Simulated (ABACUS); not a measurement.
# SiC (Moissanite 3C) (F-43m) in ABACUS: a series of runs

The runs below take SiC (Moissanite 3C) through band structure, equation of state, with TM.

All numbers are computed with ABACUS 3.10.1; they aren't measurements. Logs are shortened: lines on timing, memory, paths and dates and some standing lists are left out, and cuts for length are marked.

**Measured values to compare with.**

From “Insight into the structural, elastic and electronic properties of a new orthorhombic 6O-SiC polytype”, 2020, pmc:7200658, for a bulk crystal of SiC: band gap 2.4 eV (indirect).

The results are compared with them further down.

## (1) Starting point

Symmetry: F-43m, No. 216, cubic system. Conventional cell: a = 4.358 Å, b = 4.358 Å, c = 4.358 Å, α = 90.00°, β = 90.00°, γ = 90.00°. Si (site symmetry -43m) has 4 C at 1.89 Å as nearest neighbours. Around C (site symmetry -43m) lie 4 Si at 1.89 Å.

## (2) Band structure, TM

File INPUT:

```
INPUT_PARAMETERS
suffix              SiC
calculation         nscf
basis_type          pw
pseudo_dir          ./
symmetry            -1
dft_functional      MGGA_X_TM+MGGA_C_TM
ecutwfc             95.0
pseudo_rcut         10
nspin               1
nbands              14
ks_solver           dav
smearing_method     fd
smearing_sigma      0.00367493
scf_thr             1e-08
scf_nmax            100
mixing_type         broyden
mixing_beta         0.7
mixing_tau          1
init_chg            file
pw_diag_thr         1e-07
out_band            1
kpar                4
```

File STRU:

```
ATOMIC_SPECIES
Si 28.0850 Si_ONCV_PBE-1.2.upf
C 12.0110 C_ONCV_PBE-1.2.upf

LATTICE_CONSTANT
1.8897261246

LATTICE_VECTORS
-2.1790000000 0.0000000000 2.1790000000
0.0000000000 2.1790000000 2.1790000000
-2.1790000000 2.1790000000 0.0000000000

ATOMIC_POSITIONS
Direct

Si
0.0
1
0.0000000000 0.0000000000 0.0000000000 1 1 1

C
0.0
1
0.2500000000 0.2500000000 0.2500000000 1 1 1
```

File KPT:

```
K_POINTS
12
Line
0.00000000 0.00000000 0.00000000 10 // G
0.50000000 0.00000000 0.50000000 10 // X
0.50000000 0.25000000 0.75000000 10 // W
0.37500000 0.37500000 0.75000000 10 // K
0.00000000 0.00000000 0.00000000 10 // G
0.50000000 0.50000000 0.50000000 10 // L
0.62500000 0.25000000 0.62500000 10 // U
0.50000000 0.25000000 0.75000000 10 // W
0.50000000 0.50000000 0.50000000 10 // L
0.37500000 0.37500000 0.75000000 1 // K
0.62500000 0.25000000 0.62500000 10 // U
0.50000000 0.00000000 0.50000000 1 // X
```

Potentials or basis: SG15 ONCV 1.2 PBE, plane waves.

On the command line:

```bash
> OMP_NUM_THREADS=1 mpirun -np 4 abacus > log
```

running log:

```text
ABACUS v3.10.1

               Atomic-orbital Based Ab-initio Computation at UStc

 ------------------------------------------------------------------------------------

 READING GENERAL INFORMATION
                           global_out_dir = OUT.SiC/
                           global_in_card = INPUT
                               pseudo_dir = ./
                              orbital_dir =
                                    DSIZE = 4
                                    GSIZE = 1

 READING UNITCELL INFORMATION
                                    ntype = 2
                  lattice constant (Bohr) = 1.88973
              lattice constant (Angstrom) = 1

 READING ATOM TYPE 1
                               atom label = Si
                      L=0, number of zeta = 1
                      L=1, number of zeta = 1
                      L=2, number of zeta = 1
             number of atom for this type = 1

 READING ATOM TYPE 2
                               atom label = C
                      L=0, number of zeta = 1
                      L=1, number of zeta = 1
                      L=2, number of zeta = 1
             number of atom for this type = 1

                        TOTAL ATOM NUMBER = 2
DIRECT COORDINATES
    atom                   x                   y                   z     mag                  vx                  vy                  vz
taud_Si1            0.0000000000        0.0000000000        0.0000000000  0.0000        0.0000000000        0.0000000000        0.0000000000
taud_C1            0.2500000000        0.2500000000        0.2500000000  0.0000        0.0000000000        0.0000000000        0.0000000000

                          Volume (Bohr^3) = 139.636
                             Volume (A^3) = 20.6919

 Lattice vectors: (Cartesian coordinate: in unit of a_0)
               -2.179                  +0              +2.179
                   +0              +2.179              +2.179
               -2.179              +2.179                  +0
 Reciprocal vectors: (Cartesian coordinate: in unit of 2 pi/a_0)
            -0.229463           -0.229463           +0.229463
            +0.229463           +0.229463           +0.229463
            -0.229463           +0.229463           -0.229463
 The esolver type has been set to : ksdft_pw

                PAO radial cut off (Bohr) = 10

 Read in pseudopotential file is Si_ONCV_PBE-1.2.upf
                     pseudopotential type = NC
          exchange-correlation functional = PBE
                 nonlocal core correction = 0
                        valence electrons = 4
                                     lmax = 1
                           number of zeta = 0
                     number of projectors = 4
                           L of projector = 0
                           L of projector = 0
                           L of projector = 1
                           L of projector = 1
 XC functional updated to : MGGA_X_TM+MGGA_C_TM
          exchange-correlation functional = MGGA_X_TM+MGGA_C_TM
                PAO radial cut off (Bohr) = 10

 Read in pseudopotential file is C_ONCV_PBE-1.2.upf
                     pseudopotential type = NC
          exchange-correlation functional = PBE
                 nonlocal core correction = 0
                        valence electrons = 4
                                     lmax = 1
                           number of zeta = 0
                     number of projectors = 4
                           L of projector = 0
                           L of projector = 0
                           L of projector = 1
                           L of projector = 1
 XC functional updated to : MGGA_X_TM+MGGA_C_TM
          exchange-correlation functional = MGGA_X_TM+MGGA_C_TM
     initial pseudo atomic orbital number = 0

 SETUP THE ELECTRONS NUMBER
            electron number of element Si = 4
      total electron number of element Si = 4
             electron number of element C = 4
       total electron number of element C = 4
            AUTOSET number of electrons:  = 8
                           occupied bands = 4
                                   NBANDS = 14
                                   NLOCAL = 18

 SETUP THE PLANE WAVE BASIS
 energy cutoff for charge/potential (unit:Ry) = 380
            fft grid for charge/potential = [ 40, 40, 40 ]
                        fft grid division = [ 1, 1, 1 ]
        big fft grid for charge/potential = [ 40, 40, 40 ]
                                     nbxx = 64000
                                     nrxx = 64000

 SETUP PLANE WAVES FOR CHARGE/POTENTIAL
                    number of plane waves = 17477
                         number of sticks = 889

 PARALLEL PW FOR CHARGE/POTENTIAL
     PROC   COLUMNS(POT)             PW
        1            889          17477
 --------------- sum -------------------
        1            889          17477
                            number of |g| = 220
                                  max |g| = 34.3299
                                  min |g| = 0

----------- Double Check Mixing Parameters Begin ------------
mixing_type: broyden
mixing_beta: 0.7
mixing_gg0: 1
mixing_gg0_min: 0.1
mixing_ndim: 8
----------- Double Check Mixing Parameters End ------------

 SETUP K-POINTS
                                    nspin = 1
                                   nkstot = 102
K-POINTS DIRECT COORDINATES
 KPOINTS    DIRECT_X    DIRECT_Y    DIRECT_Z  WEIGHT
       1  0.00000000  0.00000000  0.00000000  1.0000
       2  0.05000000  0.00000000  0.05000000  1.0000
       3  0.10000000  0.00000000  0.10000000  1.0000
       4  0.15000000  0.00000000  0.15000000  1.0000
       5  0.20000000  0.00000000  0.20000000  1.0000
       6  0.25000000  0.00000000  0.25000000  1.0000
[... 22 lines left out ...]
      29  0.40000000  0.35000000  0.75000000  1.0000
      30  0.38750000  0.36250000  0.75000000  1.0000
[... 72 further k points ...]

           k-point number in this process = 26
       minimum distributed K point number = 25

[... K-POINTS CARTESIAN COORDINATES: 26 rows ...]

[... K-POINTS DIRECT COORDINATES: 26 rows ...]

 SETUP PLANE WAVES FOR WAVE FUNCTIONS
     energy cutoff for wavefunc (unit:Ry) = 95
              fft grid for wave functions = [ 40, 40, 40 ]
                    number of plane waves = 2741
                         number of sticks = 253

 PARALLEL PW FOR WAVE FUNCTIONS
     PROC   COLUMNS(POT)             PW
        1            253           2741
 --------------- sum -------------------
        1            253           2741

 SETUP NONLOCAL PSEUDOPOTENTIALS IN PLANE WAVE BASIS
 Si non-local projectors:
 projector 1 L=0
 projector 2 L=0
 projector 3 L=1
 projector 4 L=1
 C non-local projectors:
 projector 1 L=0
 projector 2 L=0
 projector 3 L=1
 projector 4 L=1
      TOTAL NUMBER OF NONLOCAL PROJECTORS = 16

 Init Non-Local PseudoPotential table :
 Init Non-Local-Pseudopotential done.

                                     npwx = 2200

 -------------------------------------------
 NONSELF-CONSISTENT
 -------------------------------------------
                                 init_chg = file
 try to read charge from file
 Read in the charge density: OUT.SiC//SiC-CHARGE-DENSITY.restart
 try to read kinetic energy density from file
 Read in the kinetic energy density: OUT.SiC//SiC-TAU-DENSITY.restart

 PW ALGORITHM --------------- ION=   1  ELEC=   1--------------------------------
 k(1/102) Iter steps (avg)=13 threshold=1e-07
 k(2/102) Iter steps (avg)=13 threshold=1e-07
 k(3/102) Iter steps (avg)=13 threshold=1e-07
 k(4/102) Iter steps (avg)=12 threshold=1e-07
 k(5/102) Iter steps (avg)=12 threshold=1e-07
 k(6/102) Iter steps (avg)=13 threshold=1e-07
 k(7/102) Iter steps (avg)=15 threshold=1e-07
 k(8/102) Iter steps (avg)=18 threshold=1e-07
 k(9/102) Iter steps (avg)=21 threshold=1e-07
 k(10/102) Iter steps (avg)=18 threshold=1e-07
[... 6 lines left out ...]
 k(17/102) Iter steps (avg)=21 threshold=1e-07
 k(18/102) Iter steps (avg)=21 threshold=1e-07
 k(19/102) Iter steps (avg)=23 threshold=1e-07
 k(20/102) Iter steps (avg)=22 threshold=1e-07
 k(21/102) Iter steps (avg)=23 threshold=1e-07
 k(22/102) Iter steps (avg)=22 threshold=1e-07
 k(23/102) Iter steps (avg)=22 threshold=1e-07
 k(24/102) Iter steps (avg)=20 threshold=1e-07
 k(25/102) Iter steps (avg)=19 threshold=1e-07
 k(26/102) Iter steps (avg)=20 threshold=1e-07
[... levels at 26 k points of this process ...]

 Density error is 0.00000000000
                          Error Threshold = 1.00000000000e-07
----------------------------------------------------------
     Energy           Rydberg                 eV
----------------------------------------------------------
 E_KohnSham     -19.3104829035       -262.7325986191
 E_KS(sigma->0) -19.3104828999       -262.7325985698
 E_Harris       -19.3104829035       -262.7325986191
 E_band         2.0621141558         28.0565024448
 E_one_elec     5.3430139461         72.6954341603
 E_Hartree      2.3267175512         31.6566163333
 E_xc           -6.0489926241        -82.3007668472
 E_Ewald        -20.9312217695       -284.7838821670
 E_entropy(-TS) -0.0000000072        -0.0000000985
 E_descf        0.0000000000         0.0000000000
 E_exx          0.0000000000         0.0000000000
 E_Fermi        0.7476019126         10.1716458469
----------------------------------------------------------

 charge density convergence is achieved
 final etot is -262.73259862 eV
 EFERMI = 10.171645847 eV

 STATE ENERGY(eV) AND OCCUPATIONS    NSPIN == 1
 1/26 kpoint (Cartesian) = 0.0000 0.0000 0.0000 (2133 pws)
       1       -5.98358      0.0196078
       2        9.42996      0.0196078
       3        9.42996      0.0196078
       4        9.42996      0.0196078
       5        15.9228    2.17912e-52
       6        17.0053    8.63121e-62
       7        17.0053    8.63121e-62
       8        17.0053    8.63121e-62
       9        24.1198        0.00000
      10        24.1198        0.00000
      11        25.6762        0.00000
      12        26.6412        0.00000
      13        26.6412        0.00000
      14        26.6412        0.00000

 2/26 kpoint (Cartesian) = -0.022946 0.0000 0.0000 (2149 pws)
       1       -5.91846      0.0196078
       2        9.22766      0.0196078
       3        9.30472      0.0196078
       4        9.30472      0.0196078
       5        16.0860    8.33480e-54
       6        16.8423    2.24990e-60
       7        17.1903    2.13518e-63
       8        17.1903    2.13518e-63
       9        23.1698        0.00000
      10        24.1935        0.00000
      11        25.8981        0.00000
      12        26.7712        0.00000
      13        26.7712        0.00000
      14        27.4682        0.00000

 3/26 kpoint (Cartesian) = -0.045893 0.0000 0.0000 (2153 pws)
       1       -5.72372      0.0196078
       2        8.68948      0.0196078
       3        8.96973      0.0196078
       4        8.96973      0.0196078
       5        16.0931    7.23395e-54
       6        16.7705    9.45324e-60
       7        17.7011    7.81196e-68
       8        17.7011    7.81195e-68
       9        21.6382        0.00000
      10        24.4142        0.00000
      11        26.6712        0.00000
      12        27.1616        0.00000
      13        27.1616        0.00000
      14        28.5385        0.00000

 4/26 kpoint (Cartesian) = -0.068839 0.0000 0.0000 (2169 pws)
       1       -5.40133      0.0196078
       2        7.94059      0.0196078
       3        8.51229      0.0196078
       4        8.51229      0.0196078
       5        15.4178    5.31031e-48
       6        17.0403    4.28433e-62
       7        18.4412    2.91276e-74
       8        18.4412    2.91276e-74
       9        20.5166        0.00000
      10        24.7803        0.00000
      11        27.8105        0.00000
      12        27.8105        0.00000
      13        27.8272        0.00000
      14        29.3730        0.00000

 5/26 kpoint (Cartesian) = -0.091785 0.0000 0.0000 (2181 pws)
       1       -4.95498      0.0196078
       2        7.06930      0.0196078
       3        8.01434      0.0196078
       4        8.01434      0.0196078
       5        14.5496    1.84415e-40
       6        16.6980    4.03015e-59
       7        19.3161    7.32060e-82
       8        19.3161    7.32059e-82
       9        20.4277        0.00000
      10        25.2888        0.00000
      11        28.7075        0.00000
      12        28.7075        0.00000
      13        29.2321        0.00000
      14        30.1046        0.00000

 6/26 kpoint (Cartesian) = -0.11473 0.0000 0.0000 (2181 pws)
       1       -4.39074      0.0196078
       2        6.11855      0.0196078
       3        7.53380      0.0196078
       4        7.53380      0.0196078
       5        13.6107    2.63557e-32
       6        15.9203    2.28988e-52
       7        20.2542        0.00000
       8        20.2542        0.00000
       9        21.1293        0.00000
      10        25.9340        0.00000
      11        29.8187        0.00000
      12        29.8187        0.00000
      13        30.7350        0.00000
      14        30.8795        0.00000

[... levels at 20 further k points ...]

 --------------------------------------------
 !FINAL_ETOT_IS -262.7325986191025 eV
 --------------------------------------------

 Output bands in file: OUT.SiC/BANDS_1.dat
```

It took 22 s on 4 MPI ranks of Intel Xeon Platinum 8488C (Sapphire Rapids), shared host; peak memory 0.36 GiB.

Results:

```
Band gap along the path : 1.42 eV, indirect (least direct gap 4.56 eV)
```

Levels at the corners of the path, in eV from the Fermi level:
| point | band 1 | band 2 | band 3 | band 4 | band 5 | band 6 | band 7 | band 8 |
| --- | --- | --- | --- | --- | --- | --- | --- | --- |
| Γ | -16.13 | -0.71 | -0.71 | -0.71 | 5.78 | 6.86 | 6.86 | 6.86 |
| X | -11.16 | -8.43 | -3.85 | -3.85 | 0.71 | 3.75 | 13.55 | 13.55 |
| W | -10.94 | -7.64 | -5.66 | -5.33 | 4.49 | 8.97 | 9.05 | 9.07 |
| K | -11.17 | -7.90 | -6.19 | -3.26 | 2.47 | 7.17 | 11.34 | 11.95 |
| Γ | -16.13 | -0.71 | -0.71 | -0.71 | 5.78 | 6.86 | 6.86 | 6.86 |
| L | -12.60 | -9.17 | -1.74 | -1.74 | 4.96 | 6.71 | 6.71 | 9.29 |
| U | -11.17 | -7.90 | -6.19 | -3.26 | 2.47 | 7.17 | 11.34 | 11.95 |
| W | -10.94 | -7.64 | -5.66 | -5.33 | 4.49 | 8.97 | 9.05 | 9.07 |
| L | -12.60 | -9.17 | -1.74 | -1.74 | 4.96 | 6.71 | 6.71 | 9.29 |
| K | -11.17 | -7.90 | -6.19 | -3.26 | 2.47 | 7.17 | 11.34 | 11.95 |
| U | -11.17 | -7.90 | -6.19 | -3.26 | 2.47 | 7.17 | 11.34 | 11.95 |
| X | -11.16 | -8.43 | -3.85 | -3.85 | 0.71 | 3.75 | 13.55 | 13.55 |

Caveat: the density is read from an earlier self-consistent run, whose mesh may be coarse.

[end of part 1 of 2]
